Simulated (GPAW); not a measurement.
# GaN (F-43m) in GPAW: settings compared

Aim: see how the results for GaN move with the level of theory and the settings. Levels: SCAN, PBE, WC, PBE+D4. Tasks: equation of state, band structure.

All numbers are computed with GPAW 26.7.0; they aren't measurements. Logs are shortened: lines on timing, memory, paths and dates and some standing lists are left out, and cuts for length are marked. The log counts tension as positive stress, the text compression.

**The experiment to reproduce.**

From a printed reference work, textbook, for a bulk crystal of GaN at 0 K: band gap 3.299 eV (direct).

The results are compared with them further down.

**1. Starting point**

Symmetry: F-43m, No. 216, cubic system. The conventional cell has a = 4.507 Å, b = 4.507 Å, c = 4.507 Å, α = 90.00°, β = 90.00°, γ = 90.00°. Ga (site symmetry -43m) has 4 N at 1.95 Å as nearest neighbours. Around N (site symmetry -43m) lie 4 Ga at 1.95 Å.

The cell is a database's computed one.

**2. Equation of state, SCAN**

Input file run.py:

```python
from ase.eos import EquationOfState
from ase.io import Trajectory
from ase.spacegroup import crystal
from ase.units import GPa
from gpaw import GPAW, PW

# Ga 4a
# N 4d
atoms = crystal(['Ga', 'N'],
                basis=[[0.0, 0.0, 0.0],
                       [0.25, 0.25, 0.75]],
                spacegroup=216, setting=1,  # F-43m
                cellpar=[4.50700122, 4.50700122, 4.50700122, 90.0, 90.0, 90.0],
                primitive_cell=True)

traj = Trajectory('eos.traj', 'w')
volumes, energies = [], []
for x in [0.94, 0.96, 0.98, 1.0, 1.02, 1.04, 1.06]:
    a = atoms.copy()
    a.set_cell(atoms.cell * x**(1 / 3), scale_atoms=True)
    calc = GPAW(mode=PW(800),
                xc='MGGA_X_SCAN+MGGA_C_SCAN',
                kpts={'size': (10, 10, 10), 'gamma': True},
                occupations={'name': 'fermi-dirac', 'width': 0.05},
                nbands=11,
                convergence={'density': 1e-05, 'energy': 1e-05},
                maxiter=150,
                txt=f'eos-{x:.2f}.txt')
    a.calc = calc
    energies.append(a.get_potential_energy(force_consistent=True))
    volumes.append(a.get_volume())
    p = -a.get_stress()[:3].mean() / GPa
    calc.write(f'eos-{x:.2f}.gpw')
    traj.write(a)
    print(f'{x:.2f} {volumes[-1]:10.4f} A^3 {energies[-1]:14.6f} eV {p:9.3f} GPa', flush=True)

v0, e0, B = EquationOfState(volumes, energies, eos='birchmurnaghan').fit()
print(f'V0 = {v0:.4f} A^3, E0 = {e0:.6f} eV, B0 = {B / GPa:.2f} GPa')
```

Potentials or basis: GPAW PAW data sets (gpaw-data 1.2.1), pw.

The run is started by

```bash
> OMP_NUM_THREADS=1 python run.py
```

Log:

```text
__  _  _
 | _ |_)|_||  |
 |__||  | ||/\| - 26.7.0

Input parameters:
  mode=PW(ecut=800.0),
  convergence={'density': 1e-05, 'energy': 1e-05},
  kpts=MonkhorstPack(size=(10, 10, 10), gamma=True),
  maxiter=150,
  nbands=11,
  occupations=Occupations(name='fermi-dirac', width=0.05),
  xc=XC(name='MGGA_X_SCAN+MGGA_C_SCAN')

Diagonalizing LCAO Hamiltonian
Converting LCAO to pw mode

                 N

       Ga

Atoms  # Å, Bohr magnetons
|   | symbol |        x |        y |        z |    initial magnetic moments |
|---|--------|----------|----------|----------|-----------------------------|
| 0 |     Ga | 0.000000 | 0.000000 | 0.000000 | ( 0.0000,  0.0000,  0.0000) |
| 1 |      N | 3.311247 | 3.311247 | 3.311247 | ( 0.0000,  0.0000,  0.0000) |

Unit cell  # Å
| periodic |        x |        y |        z |  lengths |    angles |
|----------|----------|----------|----------|----------|-----------|
|      yes | 0.000000 | 2.207498 | 2.207498 | 3.121873 | 60.000000 |
|      yes | 2.207498 | 0.000000 | 2.207498 | 3.121873 | 60.000000 |
|      yes | 2.207498 | 2.207498 | 0.000000 | 3.121873 | 60.000000 |

Number of symmetries: 24
Symmetry operations  # r_c * U_cc + t_c -> r_c
|    | kind |            matrix            |
|----|------|------------------------------|
|  0 |  E   |  1, 0, 0,  0, 1, 0,  0, 0, 1 |
|  1 |  σ   |  1, 0, 0,  0, 0, 1,  0, 1, 0 |
|  2 |  σ   |  1, 0,-1,  0, 1,-1,  0, 0,-1 |
|  3 |  C3  |  1, 0,-1,  0, 0,-1,  0, 1,-1 |
|  4 |  C3  |  1,-1, 0,  0,-1, 1,  0,-1, 0 |
|  5 |  σ   |  1,-1, 0,  0,-1, 0,  0,-1, 1 |
|  6 |  σ   |  0, 1, 0,  1, 0, 0,  0, 0, 1 |
|  7 |  C3  |  0, 1, 0,  0, 0, 1,  1, 0, 0 |
|  8 |  C2  |  0, 1,-1,  1, 0,-1,  0, 0,-1 |
|  9 |  S4  |  0, 1,-1,  0, 0,-1,  1, 0,-1 |
| 10 |  C3  |  0, 0, 1,  1, 0, 0,  0, 1, 0 |
| 11 |  σ   |  0, 0, 1,  0, 1, 0,  1, 0, 0 |
| 12 |  S4  |  0, 0,-1,  1, 0,-1,  0, 1,-1 |
| 13 |  C3  |  0, 0,-1,  0, 1,-1,  1, 0,-1 |
| 14 |  S4  |  0,-1, 1,  1,-1, 0,  0,-1, 0 |
| 15 |  C2  |  0,-1, 1,  0,-1, 0,  1,-1, 0 |
| 16 |  C3  |  0,-1, 0,  1,-1, 0,  0,-1, 1 |
| 17 |  S4  |  0,-1, 0,  0,-1, 1,  1,-1, 0 |
| 18 |  S4  | -1, 1, 0, -1, 0, 1, -1, 0, 0 |
| 19 |  C3  | -1, 1, 0, -1, 0, 0, -1, 0, 1 |
| 20 |  C3  | -1, 0, 1, -1, 1, 0, -1, 0, 0 |
| 21 |  S4  | -1, 0, 1, -1, 0, 0, -1, 1, 0 |
| 22 |  σ   | -1, 0, 0, -1, 1, 0, -1, 0, 1 |
| 23 |  C2  | -1, 0, 0, -1, 0, 1, -1, 1, 0 |

BZ-sampling:
  Number of BZ points: 1000
  Number of IBZ points: 47

  Monkhorst-Pack size: [10, 10, 10]
  Monkhorst-Pack shift: [0.05, 0.05, 0.05]

K-points  # in reciprocal-cell coordinates
|     |                                coordinates |     weight |
|-----|--------------------------------------------|------------|
|   0 | (  0.00000000,   0.00000000,   0.00000000) | 0.00100000 |
|   1 | (  0.10000000,   0.10000000,   0.00000000) | 0.00600000 |
|   2 | (  0.10000000,   0.10000000,   0.10000000) | 0.00800000 |
|   3 | (  0.20000000,   0.10000000,   0.10000000) | 0.01200000 |
|   4 | (  0.20000000,   0.20000000,   0.00000000) | 0.00600000 |
|   5 | (  0.20000000,   0.20000000,   0.10000000) | 0.02400000 |
|   6 | (  0.20000000,   0.20000000,   0.20000000) | 0.00800000 |
|   7 | (  0.30000000,   0.20000000,   0.10000000) | 0.02400000 |
|   8 | (  0.30000000,   0.20000000,   0.20000000) | 0.02400000 |
|   9 | (  0.30000000,   0.30000000,   0.00000000) | 0.00600000 |
| ... |                                            |            |
|  46 | (  0.50000000,   0.50000000,   0.50000000) | 0.00400000 |

Plane wave coefficients: 1117
Cutoff: 800.0 eV

Spin-components: 1 (collinear spins)
Bands:           11
Projectors:      10
Spin-degeneracy: 2
Datatype:        complex128

Parallelization:
  kpt:    1
  domain: 1
  band:   1

Density:
  Valence electrons: 8.0
  Components: 1
  Grid points: [21 21 21]
  Charge: 0.0  # |e|

Potential:
  Grid points: [21 21 21]

species:
  Ga:
    name:    Gallium
    Z:       31.0
    valence: 3
    core:    28
    charge:  0.0  # [|e|]
    compensation charges:
      type: gauss
      rc: 0.37  # [Å]
      lmax: 2
    cutoffs:
      filter: 2.06  # [Å]
      core: 4.17  # [Å]
    projectors
    | kind |    occ | energy [eV] | rcut [Å] |
    |------|--------|-------------|----------|
    |   4s |  2.000 |      -8.945 |    1.164 |
    |   4p |  1.000 |      -2.580 |    1.164 |
    |    s |        |      18.266 |    1.164 |
    |    p |        |      24.631 |    1.164 |
    |    d |        |       0.000 |    1.164 |

    Using partial waves for Ga as LCAO basis

  N:
    name:    Nitrogen
    Z:       7.0
    valence: 5
    core:    2
    charge:  0.0  # [|e|]
    compensation charges:
      type: gauss
      rc: 0.18  # [Å]
      lmax: 2
    cutoffs:
      filter: 1.11  # [Å]
      core: 0.96  # [Å]
    projectors
    | kind |    occ | energy [eV] | rcut [Å] |
    |------|--------|-------------|----------|
    |   2s |  2.000 |     -18.583 |    0.603 |
    |   2p |  3.000 |      -7.089 |    0.529 |
    |    s |        |       8.629 |    0.603 |
    |    p |        |      20.123 |    0.529 |
    |    d |        |       0.000 |    0.577 |

    Using partial waves for N as LCAO basis

Reference energy: -54366.393033  # eV

eigensolver:
  PPCG
  Converge bands: occupied
  niter=2

density mixing:
  MSR1-Mixer
  Pratt-step length: 0.05
  Maximum mixing coefficient: 0.75
  Old densities: 10
  SVD Regularization: 0.005
  Good broyden scale: 1.0
  Trust region scale: 1.0
  Backstep threshold: 4.0
  History deletion threshold: 6.0
  Fourier metric: weight=20.0, sigma=0.015

occupation numbers:
  Fermi-Dirac:
    width: 0.0500  # eV

poisson solver:
  ecut: 6400.0  # eV

xc functional:
  name: MGGA_X_SCAN+MGGA_C_SCAN with 2 nearest neighbor stencil

convergence criteria:
- Maximum integral of absolute [dens]ity change: 1e-05 electrons / valence electron
- Maximum [total energy] change in last 3 cyles: 1e-05 eV / valence electron
- Maximum integral of absolute [eigenst]ate change: 4e-08 eV^2 / valence electron
maximum number of iterations: 150

SCF iterations
|iter     | |      energy | eigst |  dens |
|---------|-|-------------|-------|-------|
|iter:   1| |  -29.148057 | -0.13 |       |
|iter:   2| |  -26.124507 | -1.26 | -0.58 |
|iter:   3| |  -25.476770 | -0.77 | -0.65 |
|iter:   4| |  -25.535608 | -1.55 | -1.11 |
|iter:   5| |  -25.549813 | -2.55 | -1.59 |
|iter:   6| |  -25.549625 | -4.05 | -2.39 |
|iter:   7| |  -25.549611 | -5.30 | -3.00 |
|iter:   8| |  -25.549613c| -7.42c| -3.89 |
|iter:   9| |  -25.549613c| -8.29c| -4.48 |
|iter:  10| |  -25.549613c| -8.72c| -5.47c|

Converged in 10 steps
Energy contributions relative to reference atoms: (reference = -54366.393033)

Energy contributions:
  Kinetic:          44.316477
  Coulomb:         -38.172877
  Zero:              0.142234
  External:          0.000000
  Xc:              -31.835448
  Entropy:          -0.000000
  Spinorbit:         0.000000
  ----------------------------
  Free energy:     -25.549613
  Extrapolated:    -25.549613

dipole moment: (-9.900464, -9.900464, -9.900464)  # |e|*Ang

Fermi level: 7.777
Eigenvalues  # (at kpt = [0.000, 0.000, 0.000])
| band index |      eig [eV] | occ [0-2] |
|------------|---------------|-----------|
|          0 |       -10.395 |     2.000 |
|          1 |         6.837 |     2.000 |
|          2 |         6.837 |     2.000 |
|          3 |         6.838 |     2.000 |
|          4 |         9.509 |     0.000 |
|          5 |        18.322 |     0.000 |
|          6 |        18.323 |     0.000 |
|          7 |        18.323 |     0.000 |
|          8 |        26.268 |     0.000 |
|          9 |        26.290 |     0.000 |
|         10 |        26.451 |     0.000 |

Gap: 2.671 eV
Transition (v -> c):
  (s=0, k=0, n=3, [0.00, 0.00, 0.00]) -> (s=0, k=0, n=4, [0.00, 0.00, 0.00])
No difference between direct/indirect transitions

Stress tensor  # eV/Ang^3
|         x |         y |         z |
|-----------|-----------|-----------|
| -0.134488 |  0.000000 |  0.000000 |
|  0.000000 | -0.134488 |  0.000000 |
|  0.000000 |  0.000000 | -0.134488 |

# Writing to eos-0.94.gpw (mode='')
```

Wall time 4.3 min (1 thread of Intel Xeon Platinum 8488C (Sapphire Rapids), shared host); peak memory 0.51 GiB.

What came out:

| Item | Value |
| --- | --- |
| Equilibrium volume | 11.71 Å³/atom (rough: see the caveat) |
| Bulk modulus | 217 GPa (rough) |

Energy against volume, from the lowest point:
```csv
volume (Å³/atom),energy (meV/atom)
10.757,61.20
10.986,34.03
11.215,15.43
11.444,4.37
11.673,0.00
11.902,2.47
12.131,9.73
```

Caveat: the data sets keep Ga 3d, Li 1s and Be 1s frozen, and some such compounds lay over 1.5 % in volume off other programs; the PAW data sets were made with another functional, which shifts forces and pressure a little.

**3. Band structure, PBE**

Input file run.py:

```python
from ase.dft.bandgap import bandgap
from ase.io import read, write
from gpaw import GPAW

atoms = read('GaN.cif')

calc = GPAW(mode='lcao',
            h=0.2,
            basis='dzp',
            xc='PBE',
            kpts={'size': (10, 10, 10), 'gamma': True},
            occupations={'name': 'fermi-dirac', 'width': 0.05},
            convergence={'density': 1e-05, 'energy': 1e-05},
            maxiter=150,
            txt='gpaw.txt')
atoms.calc = calc
energy = atoms.get_potential_energy()
forces = atoms.get_forces()
calc.write('gs.gpw')
write('result.traj', atoms)
print(f'Energy: {energy:.6f} eV')
print('Forces (eV/A):')
print(forces.round(4))
print('Fermi level:', round(calc.get_fermi_level(), 4), 'eV')
print(f'Gap: {bandgap(calc)[0]:.4f} eV, direct: {bandgap(calc, direct=True)[0]:.4f} eV')

path = atoms.cell.bandpath('GXWKGLUWLK,UX', npoints=80, eps=1e-4)
bs_calc = calc.fixed_density(kpts=path, symmetry='off', txt='bands.txt')
bs = bs_calc.band_structure()
bs.write('bs.json')
print(f'Gap on the path: {bandgap(bs_calc)[0]:.4f} eV')
```

Input file GaN.cif:

```cif
data_GaN
_cell_length_a 3.18693112
_cell_length_b 3.18693112
_cell_length_c 3.18693112
_cell_angle_alpha 60.00000000
_cell_angle_beta 60.00000000
_cell_angle_gamma 60.00000000
_space_group_name_H-M_alt 'P1'
_space_group_name_Hall 'P 1'
_space_group_IT_number 1
loop_
_space_group_symop_operation_xyz
'x,y,z'
loop_
_atom_site_label
_atom_site_type_symbol
_atom_site_symmetry_multiplicity
_atom_site_Wyckoff_symbol
_atom_site_fract_x
_atom_site_fract_y
_atom_site_fract_z
_atom_site_occupancy
Ga1 Ga 1 a 0.0000000000 0.0000000000 0.0000000000 1
N1 N 1 a 0.2500000000 0.2500000000 0.2500000000 1
```

Potentials or basis: GPAW PAW data sets (gpaw-data 1.2.1), lcao:dzp.

The run is started by

```bash
> OMP_NUM_THREADS=1 python run.py
```

It took 1.9 min on 1 thread of Intel Xeon Platinum 8488C (Sapphire Rapids), shared host; peak memory 0.17 GiB.

Results (log left out):

| Item | Value |
| --- | --- |
| Free energy | -10.4330 eV |
| Band gap on the k mesh | 1.79 eV, direct |
| Band gap along the path | 1.79 eV, direct |

Levels at the corners of the path, in eV from the valence-band top:
```
point  band 2  band 3  band 4  band 5  band 6
    Γ   -0.02    0.00    0.00    1.79   10.33
    X   -6.28   -2.78   -2.76    3.42    7.11
    W   -5.75   -3.86   -3.72    6.31    8.70
    K   -5.95   -4.39   -2.23    5.11    8.08
    Γ   -0.02    0.00    0.00    1.79   10.33
    L   -7.14   -1.00   -1.00    4.66    9.16
    U   -5.95   -4.39   -2.23    5.11    8.08
    W   -5.75   -3.86   -3.72    6.31    8.70
    L   -7.14   -1.00   -1.00    4.66    9.16
    K   -5.95   -4.39   -2.23    5.11    8.08
    U   -5.95   -4.39   -2.23    5.11    8.08
    X   -6.28   -2.78   -2.76    3.42    7.11
```

Caveat: the real-space grid adds noise to forces; the basis of atomic orbitals isn't converged, which shifts pressures, moduli and gaps.

**4. Equation of state, WC**

Input file run.py:

```python
from ase.eos import EquationOfState
from ase.io import Trajectory, read
from ase.units import GPa
from gpaw import GPAW, PW, setup_paths

setup_paths.insert(0, '.')

atoms = read('GaN.cif')

traj = Trajectory('eos.traj', 'w')
volumes, energies = [], []
for x in [0.94, 0.96, 0.98, 1.0, 1.02, 1.04, 1.06]:
    a = atoms.copy()
    a.set_cell(atoms.cell * x**(1 / 3), scale_atoms=True)
    calc = GPAW(mode=PW(800),
                xc='WC',
                kpts={'size': (10, 10, 10), 'gamma': True},
                occupations={'name': 'fermi-dirac', 'width': 0.05},
                nbands=11,
                convergence={'density': 1e-05, 'energy': 1e-05},
                maxiter=150,
                txt=f'eos-{x:.2f}.txt')
    a.calc = calc
    energies.append(a.get_potential_energy(force_consistent=True))
    volumes.append(a.get_volume())
    p = -a.get_stress()[:3].mean() / GPa
    calc.write(f'eos-{x:.2f}.gpw')
    traj.write(a)
    print(f'{x:.2f} {volumes[-1]:10.4f} A^3 {energies[-1]:14.6f} eV {p:9.3f} GPa', flush=True)

v0, e0, B = EquationOfState(volumes, energies, eos='birchmurnaghan').fit()
print(f'V0 = {v0:.4f} A^3, E0 = {e0:.6f} eV, B0 = {B / GPa:.2f} GPa')
```

GaN.cif is that of step 3.

Potentials or basis: PAW data sets generated in the run's folder for this functional, pw.

The run is started by

```bash
> gpaw-setup -f WC Ga N
> OMP_NUM_THREADS=1 python run.py
```

Wall time 78 s (1 thread of Intel Xeon Platinum 8488C (Sapphire Rapids), shared host); peak memory 0.24 GiB.

It converged, with:

* Equilibrium volume: 11.83 Å³/atom
* Bulk modulus: 199 GPa
* Pressure derivative of the bulk modulus: 4.7 (rough: it moves with the points fitted)

Energy against volume, from the lowest point:
```tsv
volume (Å³/atom)	energy (meV/atom)
10.757	72.09
10.986	42.70
11.215	21.72
11.444	8.10
11.673	1.08
11.902	0.00
12.131	4.30
```

Caveat: the data sets keep Ga 3d, Li 1s and Be 1s frozen, and some such compounds lay over 1.5 % in volume off other programs.

**5. Equation of state, PBE+D4**

run.py: that of step 4 with these lines changed.

```diff
@@ -1 +1,2 @@
+from ase.calculators.mixing import SumCalculator
 from ase.eos import EquationOfState
@@ -3,7 +4,6 @@
 from ase.units import GPa
-from gpaw import GPAW, PW, setup_paths
+from dftd4.ase import DFTD4
+from gpaw import GPAW, PW
 
-setup_paths.insert(0, '.')
-
-atoms = read('GaN.cif')
+atoms = read('POSCAR')
 
@@ -15,3 +15,3 @@
     calc = GPAW(mode=PW(800),
-                xc='WC',
+                xc='PBE',
                 kpts={'size': (10, 10, 10), 'gamma': True},
@@ -22,4 +22,4 @@
                 txt=f'eos-{x:.2f}.txt')
-    a.calc = calc
-    energies.append(a.get_potential_energy(force_consistent=True))
+    a.calc = SumCalculator([calc, DFTD4(method='pbe')])
+    energies.append(a.get_potential_energy())
     volumes.append(a.get_volume())
```

Input file POSCAR:

```
GaN
1.0
    0.0000000000      2.2535006075      2.2535006075
    2.2535006075      0.0000000000      2.2535006075
    2.2535006075      2.2535006075      0.0000000000
Ga N
1 1
Direct
    0.0000000000      0.0000000000      0.0000000000
    0.2500000000      0.2500000000      0.2500000000
```

Potentials or basis: GPAW PAW data sets (gpaw-data 1.2.1), pw.

The run is started by

```bash
> OMP_NUM_THREADS=1 python run.py
```

Run time: 85 s. Hardware: 1 thread of Intel Xeon Platinum 8488C (Sapphire Rapids), shared host; peak memory 0.23 GiB.

It converged, with:

- Equilibrium volume: 11.85 Å³/atom
- Bulk modulus: 196 GPa
- Pressure derivative of the bulk modulus: 4.7 (rough: it moves with the points fitted)

Energy against volume, from the lowest point:
| volume (Å³/atom) | energy (meV/atom) |
| --- | --- |
| 10.757 | 74.53 |
| 10.986 | 44.77 |
| 11.215 | 23.32 |
| 11.444 | 9.22 |
| 11.673 | 1.66 |
| 11.902 | 0.00 |
| 12.131 | 3.70 |

Caveat: the data sets keep Ga 3d, Li 1s and Be 1s frozen, and some such compounds lay over 1.5 % in volume off other programs.

(Continued in part 2 of 2.)
